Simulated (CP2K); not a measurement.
Crystal: TaSeS.

```
CELL_PARAMETERS angstrom
3.43333 0.00000 0.00000
-1.71666 2.97335 0.00000
0.00000 0.00000 6.39995
ATOMIC_POSITIONS crystal
Ta 0.00000 0.00000 0.01060
Se 0.66667 0.33333 0.74391
S 0.33333 0.66667 0.24549
```

The cell comes from a database or a generator and needn't be the stable form of this composition.

Program: CP2K 2026.2. Alike in all runs: no spin polarisation; cell as given.

Q: Order these runs on this cell by their pressure, lowest first.
A. level LDA; potentials or basis POTENTIAL_UZH Ta GTH-PBE-q13, Se GTH-PBE-q6, S GTH-PBE-q6; ccGRB-D basis; k mesh 9 × 9 × 4; smearing methfessel-paxton 0.05 eV; EPS_DEFAULT 1.0E-10
B. level LDA-PZ; potentials or basis GTH_POTENTIALS Ta GTH-PADE-q13, Se GTH-PADE-q6, S GTH-PADE-q6; TZVP-MOLOPT-PBE-GTH basis; k mesh 9 × 9 × 4; smearing fermi-dirac 0.05 eV; EPS_DEFAULT 1.0E-9; broadening of the DOS (eV) 0.15; step of the DOS (eV) 0.05; shape of the broadening GAUSSIAN
C. level BLYP; potentials or basis GTH_POTENTIALS Ta GTH-PBE-q13, Se GTH-BLYP-q6, S GTH-BLYP-q6; DZVP-MOLOPT-SR-GTH basis; k mesh 7 × 7 × 3; smearing fermi-dirac 0.05 eV; EPS_DEFAULT 1.0E-10; k points reduced by the point group yes

A: B (-6.1 GPa), A (-3.7 GPa), C (3.8 GPa).

Caveats: the basis of atomic orbitals isn't converged, which shifts pressures, moduli and gaps; the potentials were made for another functional, which shifts forces and pressure (some runs); this functional lacks dispersion, which binds the layers, so the pressure and a relaxed spacing across them are unreliable (some runs).

Time and hardware: 3 timed runs behind this (inputs of 3 atoms) needed 85 s to 2.2 min of wall time each, on one thread of Intel Xeon at 2.5 GHz (Skylake/Cascade Lake). For example: LDA single point, 85 s; BLYP single point, 1.8 min. The times give a sense of scale, and aren't a controlled comparison. The hosts were shared with other jobs.
